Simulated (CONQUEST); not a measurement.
# InAs (P6_3mc) in CONQUEST: a series of runs

Runs on InAs. Level: PBE. Tasks: equation of state.

Program: CONQUEST 1.3. These are calculated values, not measurements. Logs are shortened: lines on timing, memory, paths and dates and some standing lists are left out, and cuts for length are marked.

## Step 1: The structure

Symmetry: P6_3mc, No. 186, hexagonal system. The conventional cell has a = 4.311 Å, b = 4.311 Å, c = 7.089 Å, α = 90.00°, β = 90.00°, γ = 120.00°. In (site symmetry 3m) has 4 As at 2.64 to 2.65 Å as nearest neighbours. Around As (site symmetry 3m) lie 4 In at 2.64 to 2.65 Å.

Measurements of this composition are mostly on another form, of space group No. 216.

## Step 2: Equation of state, PBE, 26.82 Å³/atom (volume scaled by 0.94)

File Conquest_input:

```
IO.Title InAs
IO.Coordinates coords.dat
IO.FractionalAtomicCoords T
IO.Iprint 2
IO.Iprint_init 1
General.NumberOfSpecies 2
General.PseudopotentialType hamann
AtomMove.TypeOfRun static
AtomMove.FullStress T
Grid.PointsAlongX 48
Grid.PointsAlongY 72
Grid.PointsAlongZ 72
DM.SolutionMethod diagon
Diag.MPMesh T
Diag.GammaCentred T
Diag.MPMeshX 6
Diag.MPMeshY 4
Diag.MPMeshZ 4
Diag.kT 0.00183747
minE.SCTolerance 1e-6
SC.MaxIters 100
IO.AtomChargeOutput T
%block ChemicalSpeciesLabel
1 114.820 In
2 74.920 As
%endblock
```

File coords.dat:

```
    7.9810452325     0.0000000000     0.0000000000
    0.0000000000    13.1224016052     0.0000000000
    0.0000000000     0.0000000000    13.8235758386
8
  0.0000000000   0.0005881400   0.6666666670 1 T T T
  0.5000000000   0.0005881400   0.1666666670 1 T T T
  0.0000000000   0.5005881400   0.3333333330 1 T T T
  0.5000000000   0.5005881400   0.8333333330 1 T T T
  0.0000000000   0.3749118600   0.6666666670 2 T T T
  0.5000000000   0.3749118600   0.1666666670 2 T T T
  0.0000000000   0.8749118600   0.3333333330 2 T T T
  0.5000000000   0.8749118600   0.8333333330 2 T T T
```

Potentials or basis: PseudoDojo NC PBE, DZ, grid of 48 × 72 × 72 points.

The run is started by

```console
Conquest
```

Log:

```text
Simulation cell dimensions:     7.9810 a0 x    13.1224 a0 x    13.8236 a0

      Atomic coordinates (a0)
         Atom         X         Y         Z  Species
            1    0.0000    0.0077    9.2157        1
            2    3.9905    0.0077    2.3039        1
            3    0.0000    6.5689    4.6079        1
            4    3.9905    6.5689   11.5196        1
            5    0.0000    4.9197    9.2157        2
            6    3.9905    4.9197    2.3039        2
            7    0.0000   11.4809    4.6079        2
            8    3.9905   11.4809   11.5196        2

         Monkhorst-Pack mesh:   6 x   4 x   4 gamma-centred
        This calculation includes non-local pseudopotentials,
         with a maximum core radius of      8.41238623

    Job title: InAs
    Job to be run: static calculation

[... 5 lines left out ...]
      Using Fermi-Dirac smearing

    Integration grid size:     48 x   72 x   72

    Integration grid spacing:  0.166 a0 x 0.182 a0 x 0.192 a0

    Number of species:  2
    --------------------------------------------------------
    |   #  mass (au)  Charge (e)  SF Rad (a0)  NSF  Label  |
    --------------------------------------------------------
    |   1    114.820      13.000        8.640   13  In     |
    |   2     74.920      15.000        7.296   13  As     |
    --------------------------------------------------------
          SCF tolerance:                 0.00000100
          SCF iterations:               100

    The functional used will be GGA PBE96

           radial cut-off to be used is taken to be max PAO cut-off radius for this species:    8.412386

           greatest ang. mom. for making density from PAOs:  2

           radial cut-off to be used is taken to be max PAO cut-off radius for this species:    6.962356

           greatest ang. mom. for making density from PAOs:  2
    Minimum blocs/proc is     3888. Maximum blocs/proc is     3888
    set_atom_dens: In set_atomic_density, electrons :     112.000000000000
 matrix_size & matrix_size_padH =          104         104

    Screened ion int: energy:    -527.714768852478 Ha

    new_SC_potl: Starting.  Tolerance:  0.10000E-05

    PulayMixSC: Starting Pulay mixing, A_up =  0.500 A_dn =  0.500
    PulayMixSC: Spin non-polarised calculation.
          Harris-Foulkes Energy            :      -690.021022872619483 Ha
          GroundState Energy (E-(1/2)TS)   :      -690.021029831493024 Ha
          Free Energy (E-TS)               :      -690.021036790366566 Ha
          DFT Total Energy                 :      -689.951901586586246 Ha
          Total number of electrons        :       112.000000000005912
    PulayMixSC: Pulay iteration     1 residual:              0.91493E-03
          Harris-Foulkes Energy            :      -689.987059781173798 Ha
          GroundState Energy (E-(1/2)TS)   :      -689.987102450210045 Ha
          Free Energy (E-TS)               :      -689.987145119246179 Ha
          DFT Total Energy                 :      -689.986536807291714 Ha
          Total number of electrons        :       112.000039217233265
    PulayMixSC: Pulay iteration     2 residual:              0.28393E-03
          Harris-Foulkes Energy            :      -689.986741041085679 Ha
          GroundState Energy (E-(1/2)TS)   :      -689.986782885608136 Ha
          Free Energy (E-TS)               :      -689.986824730130593 Ha
          DFT Total Energy                 :      -689.986718855123286 Ha
          Total number of electrons        :       112.000059529962755
    PulayMixSC: Pulay iteration     3 residual:              0.13208E-03
          Harris-Foulkes Energy            :      -689.986746634766519 Ha
          GroundState Energy (E-(1/2)TS)   :      -689.986788339453597 Ha
          Free Energy (E-TS)               :      -689.986830044140675 Ha
          DFT Total Energy                 :      -689.986743220792391 Ha
          Total number of electrons        :       112.000079097375405
    PulayMixSC: Pulay iteration     4 residual:              0.87209E-05
          Harris-Foulkes Energy            :      -689.986744192636934 Ha
          GroundState Energy (E-(1/2)TS)   :      -689.986785796272329 Ha
          Free Energy (E-TS)               :      -689.986827399907725 Ha
          DFT Total Energy                 :      -689.986744203338162 Ha
          Total number of electrons        :       112.000077686223037
    PulayMixSC: Pulay iteration     5 residual:              0.69134E-06
    PulayMixSC: Reached SCF tolerance of  0.69134E-06 after      5 iterations
      | Number of electrons      =       112.000078
      |* band energy as 2Tr[K.H] =       -97.660971544645520 Ha
      |  screened ion-ion energy =      -527.714768852478187 Ha
      |  Ha correction           =         0.037369104462321 Ha
      |  XC correction           =       -64.648360183768858 Ha
      | GS Energy as E-(1/2)TS   =      -689.986785796272329 Ha
      | Free Energy as E-TS      =      -689.986827399907725 Ha
      |* Harris-Foulkes energy   =      -689.986744192636934 Ha
      |* DFT total energy        =      -689.986744203338162 Ha
      |  estimated accuracy      =         0.000000010701228 Ha

    force: Forces on atoms (Ha/a0)
    force:  Atom   X              Y              Z
    force:     1  -0.0000000000   0.0004303496   0.0000235593
    force:     2   0.0000000000   0.0004303496   0.0000235593
    force:     3  -0.0000000000   0.0004303496  -0.0000235593
    force:     4  -0.0000000000   0.0004303496  -0.0000235593
    force:     5   0.0000000000  -0.0006406595   0.0000453196
    force:     6  -0.0000000000  -0.0006406595   0.0000453196
    force:     7   0.0000000000  -0.0006406595  -0.0000453196
    force:     8  -0.0000000000  -0.0006406595  -0.0000453196

    force: Maximum force :        0.00064066(Ha/a0) on atom         6 in y direction
    force: Force Residual:        0.00054693 Ha/a0
    force: Total stress:         -6.74117328     0.00000000     0.00000000 GPa
                             0.00000000    -6.63014944     0.00000000
                             0.00000000    -0.00000000    -6.84857465
    force: Average pressure:      6.73996579 GPa

    force: Finished force
    get_E_and_F: Change in energy during last step of electronic optimisation:  0.24421E-05

    BIBLIOGRAPHY: Please consider citing the following references in the conquest.bib file

    CONQUEST:         Bowler2002pt, Miyazaki2004, Nakata2020
    Basis:            Bowler2019
    DM:               Bowler:2006xr
    Pseudopotentials: Hamann2013, Bowler2019
    XC functional:    Perdew1996
```

Wall time 76 s (1 thread of Intel Xeon Platinum 8559C (Emerald Rapids), shared host); peak memory 1.5 GiB.

Results:

```
Free energy            : -18775.4981 eV
Pressure               : 6.7 GPa
Largest force          : 0.033 eV/Å
Band gap on the k mesh : none (metal or under the smearing width)
Mulliken charges       : In +0.78; As -0.78 e
```

Caveat: the atomic basis is small; Mulliken charges move with the basis; the basis of atomic orbitals isn't converged, which shifts pressures, moduli and gaps.

## Step 3: Equation of state, PBE, 27.39 Å³/atom (volume scaled by 0.96)

Conquest_input is that of step 2.

Edit coords.dat of step 2 so:

```diff
@@ -1,4 +1,4 @@
-    7.9810452325     0.0000000000     0.0000000000
-    0.0000000000    13.1224016052     0.0000000000
-    0.0000000000     0.0000000000    13.8235758386
+    8.0372516281     0.0000000000     0.0000000000
+    0.0000000000    13.2148159290     0.0000000000
+    0.0000000000     0.0000000000    13.9209281717
 8
```

Potentials or basis: PseudoDojo NC PBE, DZ, grid of 48 × 72 × 72 points.

The run is started by

```console
Conquest
```

Run time: 75 s. Hardware: 1 thread of Intel Xeon Platinum 8559C (Emerald Rapids), shared host; peak memory 1.5 GiB.

The run converged. Its results:

```
Free energy            : -18775.6681 eV
Pressure               : 5.2 GPa
Band gap on the k mesh : none (metal or under the smearing width)
Mulliken charges       : In +0.77; As -0.77 e
```

Caveat: the atomic basis is small; Mulliken charges move with the basis; the real-space grid is too coarse here: the forces don't sum to zero and aren't listed, and the energy moves when atoms move against the grid; the basis of atomic orbitals isn't converged, which shifts pressures, moduli and gaps.

## Step 4: Equation of state, PBE, 27.96 Å³/atom (volume scaled by 0.98)

Conquest_input is that of step 3.

Edit coords.dat of step 3 so:

```diff
@@ -1,4 +1,4 @@
-    8.0372516281     0.0000000000     0.0000000000
-    0.0000000000    13.2148159290     0.0000000000
-    0.0000000000     0.0000000000    13.9209281717
+    8.0926827015     0.0000000000     0.0000000000
+    0.0000000000    13.3059554705     0.0000000000
+    0.0000000000     0.0000000000    14.0169376069
 8
```

The run is started by

```console
Conquest
```

Wall time 68 s (1 thread of Intel Xeon Platinum 8559C (Emerald Rapids), shared host); peak memory 1.4 GiB.

Results (log left out):

```
Free energy            : -18775.7964 eV
Pressure               : 3.8 GPa
Largest force          : 0.019 eV/Å
Band gap on the k mesh : none (metal or under the smearing width)
Mulliken charges       : In +0.75; As -0.75 e
```

Caveat: the atomic basis is small; Mulliken charges move with the basis; the basis of atomic orbitals isn't converged, which shifts pressures, moduli and gaps.

## Step 5: Equation of state, PBE, 28.53 Å³/atom

Conquest_input is that of step 4.

Edit coords.dat of step 4 so:

```diff
@@ -1,4 +1,4 @@
-    8.0926827015     0.0000000000     0.0000000000
-    0.0000000000    13.3059554705     0.0000000000
-    0.0000000000     0.0000000000    14.0169376069
+    8.1473646487     0.0000000000     0.0000000000
+    0.0000000000    13.3958633024     0.0000000000
+    0.0000000000     0.0000000000    14.1116495177
 8
```

The run is started by

```console
Conquest
```

Wall time 61 s (1 thread of Intel Xeon Platinum 8559C (Emerald Rapids), shared host); peak memory 1.4 GiB.

Results (log left out):

- Free energy: -18775.8863 eV
- Pressure: 2.5 GPa
- Largest force: 0.015 eV/Å
- Band gap on the k mesh: none (metal or under the smearing width)
- Mulliken charges: In +0.74; As -0.74 e

Caveat: the atomic basis is small; Mulliken charges move with the basis; the basis of atomic orbitals isn't converged, which shifts pressures, moduli and gaps.

## Step 6: Equation of state, PBE, 29.10 Å³/atom (volume scaled by 1.02)

Conquest_input is that of step 5.

Edit coords.dat of step 5 so:

```diff
@@ -1,4 +1,4 @@
-    8.1473646487     0.0000000000     0.0000000000
-    0.0000000000    13.3958633024     0.0000000000
-    0.0000000000     0.0000000000    14.1116495177
+    8.2013222784     0.0000000000     0.0000000000
+    0.0000000000    13.4845802143     0.0000000000
+    0.0000000000     0.0000000000    14.2051068739
 8
```

Potentials or basis: PseudoDojo NC PBE, DZ, grid of 48 × 72 × 72 points.

The run is started by

```console
Conquest
```

Wall time 77 s (1 thread of Intel Xeon Platinum 8559C (Emerald Rapids), shared host); peak memory 1.4 GiB.

Results (log left out):

```yaml
Free_energy: -18775.9418 eV
Pressure: 1.4 GPa
Largest_force: 0.010 eV/Å
Band_gap_on_the_k_mesh: none (metal or under the smearing width)
Mulliken_charges: In +0.72; As -0.72 e
```

Caveat: the atomic basis is small; Mulliken charges move with the basis; the basis of atomic orbitals isn't converged, which shifts pressures, moduli and gaps.

## Step 7: Equation of state, PBE, 29.67 Å³/atom (volume scaled by 1.04)

Conquest_input is that of step 6.

Edit coords.dat of step 6 so:

```diff
@@ -1,4 +1,4 @@
-    8.2013222784     0.0000000000     0.0000000000
-    0.0000000000    13.4845802143     0.0000000000
-    0.0000000000     0.0000000000    14.2051068739
+    8.2545791102     0.0000000000     0.0000000000
+    0.0000000000    13.5721448770     0.0000000000
+    0.0000000000     0.0000000000    14.2973504123
 8
```

The run is started by

```console
Conquest
```

It took 58 s on 1 thread of Intel Xeon Platinum 8559C (Emerald Rapids), shared host; peak memory 1.4 GiB.

It converged, with:

- Free energy: -18775.9682 eV
- Pressure: 0.4 GPa
- Largest force: 0.003 eV/Å
- Band gap on the k mesh: none (metal or under the smearing width)
- Mulliken charges: In +0.71; As -0.71 e

Caveat: the atomic basis is small; Mulliken charges move with the basis; the basis of atomic orbitals isn't converged, which shifts pressures, moduli and gaps.

## Step 8: Equation of state, PBE, 30.24 Å³/atom (volume scaled by 1.06)

Conquest_input is that of step 7.

Edit coords.dat of step 7 so:

```diff
@@ -1,4 +1,4 @@
-    8.2545791102     0.0000000000     0.0000000000
-    0.0000000000    13.5721448770     0.0000000000
-    0.0000000000     0.0000000000    14.2973504123
+    8.3071574647     0.0000000000     0.0000000000
+    0.0000000000    13.6585939906     0.0000000000
+    0.0000000000     0.0000000000    14.3884187938
 8
```

The run is started by

```console
Conquest
```

Wall time 55 s (1 thread of Intel Xeon Platinum 8559C (Emerald Rapids), shared host); peak memory 1.3 GiB.

The run converged. Its results:

```yaml
Free_energy: -18775.9677 eV
Pressure: -0.4 GPa
Largest_force: 0.005 eV/Å
Band_gap_on_the_k_mesh: none (metal or under the smearing width)
Mulliken_charges: In +0.69; As -0.69 e
```

Caveat: the atomic basis is small; Mulliken charges move with the basis; the basis of atomic orbitals isn't converged, which shifts pressures, moduli and gaps.

## Step 9: Equation of state, PBE

Potentials or basis: PseudoDojo NC PBE, DZ, grid of 48 × 72 × 72 points.

This step only gathers the single runs of the series.

Results:

| Property | Result |
| --- | --- |
| Equilibrium volume | 29.94 Å³/atom |
| Bulk modulus at fixed shape and positions | 46 GPa |
| Pressure derivative of the bulk modulus | 5.2 (rough: it moves with the points fitted) |

Energy against volume, from the lowest point:
```
volume (Å³/atom)  energy (meV/atom)
          26.817              58.76
          27.387              37.51
          27.958              21.48
          28.529              10.23
          29.099               3.30
          29.670               0.00
          30.240               0.05
```

Caveat: the atomic basis is small; the cell was scaled at fixed shape and fractional positions, which overstates the stiffness of a crystal with free parameters, most of all of layers and chains; the basis of atomic orbitals isn't converged, which shifts pressures, moduli and gaps.
